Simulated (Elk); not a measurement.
CaS (Oldhamite) under changes of volume

One of the cells (23.439 Å³/atom); the others are scaled copies at fixed shape and fractional positions:

```
Ca S
1.0
     0.00000    2.86183    2.86183
     2.86183    0.00000    2.86183
     2.86183    2.86183    0.00000
Ca S
1 1
Direct
  0.00000 0.00000 0.00000
  0.50000 0.50000 0.50000
```

- Program: Elk 11.2.3 (patched build)
- Functional: PBE
- Potentials or basis: APW+lo converged
- rgkmax: 10
- k mesh: 8 × 8 × 8
- Occupations: fermi-dirac, width 0.05 eV
- Spin: no spin polarisation

```csv
volume (Å³/atom),energy over the lowest point (meV/atom),gap on the mesh (eV)
21.600,?,?
22.060,12.52,2.25
22.519,4.65,2.30
23.439,0.00,2.39
23.898,2.53,2.43
24.358,7.88,2.47
```

Problem. What does the run at 21.600 Å³/atom give?

Solution. Energy over the lowest point 24.64 meV/atom; gap on the mesh 2.19 eV.

Worked out: A Birch-Murnaghan fit of order 3 (a polynomial in V^(-2/3)) to the other rows has its minimum at 23.29 Å³/atom with B0 = V·E''(V) = 57 GPa and B' = 4.2. It gives 24.66 meV/atom at 21.600 Å³/atom, against the run's 24.64. A straight line through the other rows of the gap, of slope 2.22 eV per unit of ln V, extrapolates to 2.21 eV, against the run's 2.19.

Energies are extrapolated to zero smearing.

A mesh can miss the band edges.

Cost: 6 timed runs behind this (PBE equation of state; inputs of 2 atoms) took 18 to 22 s of wall time each (median 20 s), on 4 threads of Arm Neoverse V2. Launch command: `OMP_NUM_THREADS=4 elk`. The hosts were shared, so the times are rough.
